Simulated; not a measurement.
## MgSc: levels along high-symmetry lines

```
Mg Sc
1.0
     3.59645    0.00000    0.00000
     0.00000    3.59645    0.00000
     0.00000    0.00000    3.59645
Mg Sc
1 1
Direct
  0.00000 0.00000 0.00000
  0.50000 0.50000 0.50000
```

Atoms are numbered in the order listed.

Structure from Materials Project entry mp-1174 (possibly hypothetical), not relaxed further.

Spin polarisation is left out, and whether a magnetic state lies lower isn't shown here.

All numbers below come from an electronic-structure code, DFT, r2SCAN, all-electron LAPW, scalar-relativistic.

The runs use a Γ-centred 11×11×11 k mesh, Fermi–Dirac smearing of 0.03 eV, basis error target 1 meV/atom, no spin polarisation.

Points in fractions of the reciprocal vectors of this cell: Γ (0, 0, 0), X (0, 0.5, 0), M (0.5, 0.5, 0), R (0.5, 0.5, 0.5). The path joins them by straight lines in the order Γ–X–M–Γ–R–X–R–M; legs that retrace an earlier one aren't tabulated. Energies are in eV from the Fermi level.

(1) Is there a gap?

(2) List the levels between -20 and 1.5 eV at the symmetry points.

Answers

(1) none: with an odd electron count and no spin polarisation the bands can't all be full, a metal in this set-up (spin order or a larger cell could open a gap).

(2) 
Γ: -6.36, -0.08 (×2)
X: -3.34, -3.29, 0.58, 1.43 (×2)
M: -2.22, -0.49 (×2), -0.39
R: -1.01 (×3)

Time and hardware: the run behind this (2 atoms in its input) took 13 s of wall time on one thread (processor not recorded). Command: `dft run input.yaml --threads 1 --pin off --max-ram 2048MiB --backend cpu --events-out ev --progress --plain --runs-dir out`. The program was a development build.
